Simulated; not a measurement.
# Equation of state of NbRu from a dense series

```yaml
crystal:
  lattice:
    - [3.00000, 0.00000, 0.00000]
    - [0.00000, 3.00000, 0.00000]
    - [0.00000, 0.00000, 3.38000]
  atoms:
    - { symbol: Nb, position: [0.00000, 0.00000, 0.00000] }
    - { symbol: Ru, position: [0.50000, 0.50000, 0.50000] }
```

Atom numbers follow the list: Nb1, Ru2.

The cell is COD entry 1538200, as deposited and not checked against the literature; nothing was relaxed.

Spin polarisation is left out, and whether a magnetic state lies lower isn't shown here.

Method: DFT, PBEsol, all-electron LAPW, scalar-relativistic.

The runs use a Γ-centred 11×11×10 k mesh, Fermi–Dirac smearing of 0.05 eV, basis error target 0.5 meV/atom, no spin polarisation.

The cell is scaled evenly. Fractional coordinates are held (clamped ions).

| V (Å³/atom) | P (GPa) |
| --- | --- |
| 14.297 | 23.80 |
| 14.602 | 16.72 |
| 14.906 | 10.35 |
| 15.058 | 7.40 |
| 15.210 | 4.59 |
| 15.362 | 1.93 |
| 15.514 | -0.60 |
| 16.123 | -9.49 |

(1) Fit a third-order Birch–Murnaghan curve to the pressures.

(2) Predict the pressure at the withheld volume, 15.818 Å³/atom.

Answers

(1) P = (3B0/2)(y^(7/2) − y^(5/2))[1 + (3/4)(B0′ − 4)(y − 1)] with y = (V0/V)^(2/3) fits within 0.01 GPa for V0 = 15.478 Å³/atom, B0 = 253.6 GPa and B0′ = 4.23.

(2) There y = 0.9856, so the fit gives -5.27 GPa; the run gave -5.28 GPa.

Time and hardware: 9 timed runs behind this (inputs of 2 atoms) took 25 to 57 s of wall time each (median 34 s), on one thread of Arm Neoverse V1 or Intel Xeon 6975P-C (Granite Rapids). Launch command: `dft run input.yaml --threads 1 --pin off --max-ram 3072MiB --backend cpu --events-out ev --progress --plain --runs-dir out`. The hosts were shared, so the times are rough. The program was a development build.
